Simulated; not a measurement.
**Point defect: Au on a Si site in Si**

Computed with an electronic-structure code, DFT PBEsol, scalar-relativistic, plane waves, PAW. Settings: 420 eV cutoff, 3×3×3 k-mesh, Gaussian smearing of 0.02 eV, collinear spin in charge 0 alone.

Host crystal, relaxed:

```
CELL_PARAMETERS angstrom
0.00000 2.71692 2.71692
2.71692 0.00000 2.71692
2.71692 2.71692 0.00000
ATOMIC_POSITIONS crystal
Si 0.75000 0.75000 0.75000
Si 0.50000 0.50000 0.50000
```

Supercell of 32 atoms, rows in host cell vectors: 1 1 -3; -3 1 1; 1 1 1. Atoms relax at the host's cell from a start displaced at random by 0.06 Å near the defect, so other minima may exist. The cell is small, so energies carry finite-size errors of tenths of an eV. The host's Kohn–Sham gap is 0.46 eV.

Spin-orbit coupling is left out, which matters for the bands and energies of heavy elements. Starting moments were lost in some runs.

Defect: Au on a Si site at (0.750, 0.750, 0.750) of the host cell, charge -1.

Give the relaxed supercell.

```xyz
32
Lattice="-5.4338 -5.4338 5.4338 5.4338 -5.4338 -5.4338 5.4338 5.4338 5.4338" Properties=species:S:1:pos:R:3 pbc="T T T"
Au    6.8003   -1.3604    1.3622
Si    4.0766   -4.1209   -4.1015
Si    4.0257   -1.3495    4.1313
Si    1.3405   -4.1178   -1.3630
Si    4.0233   -1.3778   -1.4190
Si    1.3653   -6.7953    1.3593
Si    4.0908   -4.0392    1.3320
Si    4.1372    4.0843    4.0183
Si    1.3654   -1.3631    6.7922
Si   -1.3594   -4.0409    1.3827
Si    1.3661   -1.3621    1.3571
Si    4.0862    1.3148    1.3823
Si    1.3892   -4.1171    4.0777
Si   -4.0456   -4.0427    4.0678
Si   -1.2920   -1.3779    4.1342
Si    1.3414    1.3912    4.0811
Si    5.3936   -2.6521   -0.0539
Si    8.2036   -0.0697   -0.0537
Si    2.7173   -2.7173    2.7229
Si    5.3897   -0.0681    2.7673
Si    2.6883   -2.7667   -2.7534
Si    0.0000   -8.1515    0.0066
Si    2.7328   -5.4418    0.0063
Si    2.7307    2.7152    2.7091
Si    0.0424   -2.7657    5.4691
Si    2.6902    0.0362    5.4674
Si    0.0131   -2.7172   -0.0075
Si    2.7163   -0.0080   -0.0109
Si   -0.0029   -5.4408    2.7089
Si    0.0394    0.0363    8.1159
Si   -2.6595   -2.6566    2.7702
Si    0.0142   -0.0090    2.7249
```
Around the defect: 1 Si at 2.37 Å, 3 Si at 2.38 Å. The run ended with a moment of 0.00 μB (no spin polarisation).

Cost: 4 runs of about 78 core-minutes in all, on Intel Xeon Processor @ 2.10GHz (Emerald Rapids) (shared hosts).